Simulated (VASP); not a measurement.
# Na₂S: G0W0 on PBE, by volume over the given one and cell

Na₂S, Fm-3m (no. 225), 3 atoms in the cell. PBE, GW; PAW potentials S_GW, Na_sv_GW (PBE set).

| Volume over the given one | Cell | Quasiparticle gap on the mesh (eV) | Gap of the starting point on the mesh (eV) | Quasiparticle gap at the zone centre (eV) | Starting gap at the zone centre (eV) | Correction of the gap between the band edges on the mesh (eV) | Time (s) |
|---|---|---|---|---|---|---|---|
| 0.94 | scale = 0.94 | 4.51 | 2.68 | 4.51 | 2.68 | 1.83 | 24 |
| 0.97 | scale = 0.97 | 4.39 | 2.57 | 4.39 | 2.57 | 1.81 | 26 |
| 1 | as given | 4.27 | 2.47 | 4.27 | 2.47 | 1.80 | 29 |
| 1.03 | scale = 1.03 | 4.16 | 2.38 | 4.16 | 2.38 | 1.78 | 28 |

Limits: the gaps are those between levels on the mesh, so a band edge that lies off it isn't seen; an odd mesh misses the points of the zone boundary, where band edges often lie.

## Input of the first row

INCAR.step1:
```
PREC = Accurate ; ENCUT = 450
ISMEAR = 0 ; SIGMA = 0.05
LASPH = True ; LREAL = False
GGA = PE ; ALGO = Normal
EDIFF = 1E-8 ; NELM = 150
LWAVE = True ; LCHARG = False
KPAR = 4
```

INCAR.step2, as INCAR.step1 but for:
```
- ALGO = Normal
- NELM = 150
+ ALGO = Exact
+ NELM = 1
+ ISTART = 1
+ NBANDS = 232
+ LOPTICS = True
```

INCAR.step3:
```
PREC = Accurate ; ENCUT = 450
ISMEAR = 0 ; SIGMA = 0.05
LASPH = True ; LREAL = False
GGA = PE ; ALGO = EVGW0
NBANDS = 232 ; NBANDSGW = 16
ENCUTGW = 130 ; NOMEGA = 48
PRECFOCK = Fast ; ISTART = 1
LWAVE = False ; LCHARG = False
NELMGW = 1 ; KPAR = 4
```

KPOINTS:
```
k-points
0
Gamma
  3 3 3
```

POSCAR:
```
Na2S
1.0
    0.0000000000      3.2066751269      3.2066751269
    3.2066751269      0.0000000000      3.2066751269
    3.2066751269      3.2066751269      0.0000000000
S Na
1 2
Direct
    0.0000000000      0.0000000000      0.0000000000
    0.7500000000      0.7500000000      0.7500000000
    0.2500000000      0.2500000000      0.2500000000
```

Commands (each step's output is kept before the next begins):
```
cat potpaw_PBE.64/S_GW/POTCAR potpaw_PBE.64/Na_sv_GW/POTCAR > POTCAR
cp INCAR.step1 INCAR
mpirun -np 4 vasp_std > vasp.out
cp INCAR.step2 INCAR
mpirun -np 4 vasp_std > vasp.out
cp INCAR.step3 INCAR
mpirun -np 4 vasp_std > vasp.out
```

VASP 6.6.1 took 24 s on 4 cores (Intel Xeon 6975P-C (Granite Rapids)), a shared host.
